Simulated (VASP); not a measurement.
Write the native input for VASP 6.6.1 that does the following.

| Quantity | Value |
| --- | --- |
| Task | relaxation of cell and atoms |
| Functional | LDA |
| Potentials or basis | VASP PAW LDA potentials, release 64 (Rb_sv, Cl) |
| Cutoff | 600 eV |
| k mesh | 6 × 6 × 6 |
| Occupations | gaussian, width 0.02 eV |
| Spin | no spin polarisation |
| Dipole correction | no |
| Further INCAR settings | ALGO = Fast; EDIFF = 1e-06; IBRION = 2; EDIFFG = -0.005; NSW = 100; ISIF = 3 |

The structure of RbCl lies in POSCAR:

```
RbCl
1.0
    3.7846844813      0.0000000000      0.0000000000
    0.0000000000      3.7846844813      0.0000000000
    0.0000000000      0.0000000000      3.7846844813
Rb Cl
1 1
Direct
    0.0000000000      0.0000000000      0.0000000000
    0.5000000000      0.5000000000      0.5000000000
```

Measurements of this composition are mostly on another form, of space group No. 225.

These files were run (other wordings do the same):

INCAR

```
PREC = Accurate
ENCUT = 600
EDIFF = 1E-6
ISMEAR = 0
SIGMA = 0.02
LREAL = False
LASPH = True
NELM = 100
ALGO = Fast
ISIF = 3
LWAVE = False
LCHARG = False
IBRION = 2
NSW = 100
EDIFFG = -0.005
```

KPOINTS

```
Automatic mesh
0
Gamma
  6 6 6
```

Potentials or basis: VASP PAW LDA potentials, release 64 (Rb_sv, Cl).

The run is started by

```console
$ cat potpaw_LDA.64/Rb_sv/POTCAR potpaw_LDA.64/Cl/POTCAR > POTCAR
$ mpirun -np 1 vasp_std > vasp.out
```

It gave:

| Property | Result |
| --- | --- |
| Relaxed volume | 27.21 Å³/atom |
| Relaxed cell | a = 3.789 Å, b = 3.789 Å, c = 3.789 Å, α = 90.00°, β = 90.00°, γ = 90.00° |
| Space group after relaxing (to 0.05 Å) | Pm-3m (No. 221) |
| Energy gained by relaxing | 0.0 meV/atom |
| Ionic steps | 3 |
| Pressure after relaxing | 0.0 GPa |
| Band gap on the k mesh | 5.09 eV, indirect (least direct gap 5.17 eV) |

It took 12 s on 1 thread of Intel(R) Xeon(R) 6975P-C (Granite Rapids) (shared host), peak memory 0.16 GiB.
